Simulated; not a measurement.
## What moves the pressure of LaBi?

```
CELL_PARAMETERS angstrom
0.00000 3.28250 3.28250
3.28250 0.00000 3.28250
3.28250 3.28250 0.00000
ATOMIC_POSITIONS crystal
La 0.00000 0.00000 0.00000
Bi 0.50000 0.50000 0.50000
```

Atom numbers follow the list: La1, Bi2.

The cell is COD entry 9008657, as deposited and not checked against the literature; nothing was relaxed. It differs from other determinations.

These are results of an electronic-structure code, DFT, PBE, all-electron LAPW, scalar-relativistic, not measurements.

Settings: a Γ-centred 10×10×10 k mesh, Fermi–Dirac smearing of 0.03 eV, basis error target 0.25 meV/atom, no spin polarisation.

Spin–orbit coupling is off unless a change turns it on.

In this reference run the pressure is 2.3 GPa (positive in compression). Each change below is made alone, on the same k mesh, with fractional coordinates held unless an atom is moved; x, y and z are the Cartesian axes.

**Question.** One change shifts the pressure by +1.2 GPa. Which?
A. volume scaled by 1.02
B. z strained by -4 % at fixed volume
C. atom 1 (La) moved by (0.0800, 0.0000, 0.0000) Å
D. volume scaled by 0.98

**Answer.** D. The others give: atom 1 (La) moved by (0.0800, 0.0000, 0.0000) Å, +0.1 GPa; z strained by -4 % at fixed volume, +0.6 GPa; volume scaled by 1.02, -1.1 GPa.

Run times: 5 timed runs behind this (inputs of 2 atoms) took 19 to 80 s of wall time each (median 28 s), on one thread of Arm Neoverse V2 (where recorded). Launch command of the longest: `dft run input.yaml --threads 1 --pin off --max-ram 2048MiB --backend cpu --events-out ev --progress --plain --runs-dir out`. Some hosts were shared, so the times are rough. The program was a development build.
